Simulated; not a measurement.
Runs of the program on TlBiTe2. The structure is trigonal, space group R-3m (No. 166). The conventional cell has a = 4.527 Å, b = 4.527 Å, c = 23.118 Å, α = 90.00°, β = 90.00°, γ = 120.00°. Bi (site symmetry -3m) is surrounded by 6 Te at 3.25 Å. Tl (site symmetry -3m) is surrounded by 6 Te at 3.25 Å. Te (site symmetry 3m) is surrounded by 3 Bi at 3.25 Å and 3 Tl at 3.25 Å.

```csv
potentials or basis,cutoff (eV),basis error allowed,gap on the mesh (eV),pressure (GPa),largest force (eV/Å)
all-electron PAW datasets made for the crystal,240,-,0.27,-1.7,0.80
"all-electron LAPW, scalar-relativistic",163,0.002 eV/atom,0.27,-1.7,0.80
"all-electron LAPW, non-relativistic",162,0.002 eV/atom,none,(a),0.13
"all-electron LAPW, inner shells corrected to Dirac's equation",163,0.002 eV/atom,0.27,-1.7,0.80
```

Alike in all rows: task band structure; level PBEsol; no spin polarisation; cell as given; k mesh 7 × 7 × 7; smearing fermi-dirac 0.05 eV.

Fill in the values left out.

(a) -0.8.

Caveats: the cell's inner coordinates are idealised or old, which leaves forces on the atoms; spin-orbit coupling is left out, which as a rule narrows the gap of such compounds by several tenths of an eV (some runs); relativity is left out, which matters for the heavier elements (some runs); spin-orbit coupling is left out, which moves the levels of the heavy elements (some runs).

A k mesh can miss the band edges, and the runs leave out spin-orbit coupling on Bi, Te, Tl.

A gap of «none» marks a metal or a gap under the smearing width.

The runs don't all hold the same shells in valence.

Time and hardware: 4 timed runs behind this (PBEsol band structure; inputs of 4 atoms) needed 41 to 66 s of wall time each, on 2 threads of Intel Xeon at 2.5 GHz (Skylake/Cascade Lake). Launch command: `dft run input.yaml --threads 2 --pin off --max-ram 8192MiB --backend cpu --events-out ev --progress --plain --runs-dir out`. The hosts were shared, and the program was a development build.
